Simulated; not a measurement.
CaZnF₄ (started from an entry of an open crystallographic database) was relaxed with 4 functionals in a PAW code, cell and atoms free, the symmetry of the start kept (meshes: PBE 6×6×6, r2SCAN 6×6×6, PBEsol 6×6×6, LDA 6×6×6). No spin polarisation and no zero-point or thermal motion.

The r2SCAN result:
```
Ca Zn F
1.0
    -2.62829    2.62829    5.49360
     2.62829   -2.62829    5.49360
     2.62829    2.62829   -5.49360
Ca Zn F
2 2 8
Direct
  0.50000 0.50000 0.00000
  0.25000 0.75000 0.50000
  0.00000 0.00000 0.00000
  0.75000 0.25000 0.50000
  0.26873 0.34880 0.43900
  0.09880 0.15981 0.58007
  0.90981 0.82973 0.56100
  0.57973 0.51873 0.41993
  0.48127 0.90120 0.06100
  0.65120 0.09019 0.91993
  0.84019 0.42027 0.93900
  0.17027 0.73127 0.08007
```

Space group I4_1/a (No. 88), tetragonal; conventional cell a = 5.257 Å, c = 10.987 Å, 12.65 Å³ an atom. Around Ca lie 8 F at 2.32–2.37 Å; around Zn lie 4 F at 1.93 Å; around F lie 1 Zn at 1.93 Å and 2 Ca at 2.32–2.37 Å.

Problem. How does the cell change with PBEsol?

Solution. a = 5.251 Å, c = 10.993 Å; the volume differs by -0.2 % from r2SCAN's. Ca is surrounded by 8 F at 2.32–2.36 Å; Zn is surrounded by 4 F at 1.93 Å; F is surrounded by 1 Zn at 1.93 Å and 2 Ca at 2.32–2.36 Å.

Problem. How does the cell change with LDA?

Solution. a = 5.155 Å, c = 10.741 Å; the volume differs by -6.0 % from r2SCAN's. Around Ca lie 8 F at 2.28–2.31 Å; around Zn lie 4 F at 1.90 Å; around F lie 1 Zn at 1.90 Å and 2 Ca at 2.28–2.31 Å.

Problem. Held at the r2SCAN cell, what mean stress do LDA and PBE find, and does its sign point to their own minimum?

Solution. Yes. LDA -5.35 GPa, and its relaxed volume is -6.0 % from r2SCAN's; PBE +4.58 GPa, and its relaxed volume is +5.7 % from r2SCAN's. Compression counts positive, so a positive stress asks for a larger cell.

Wall time of the runs with 12 atoms in the input: LDA single point, 28 s; PBE band structure, 31 s; PBEsol relaxation, 71 s; PBE relaxation, 91 s; LDA relaxation, 96 s; r2SCAN relaxation, 2.7 min. They ran on 4 threads of Arm Neoverse N1. Launch command: `dft run input.yaml --threads 4 --pin off --max-ram 7372MiB --backend cpu --events-out ev --progress --plain --runs-dir out`. Each time covers all that its run computed. The hosts were shared, so the times are rough. The program was a development build.
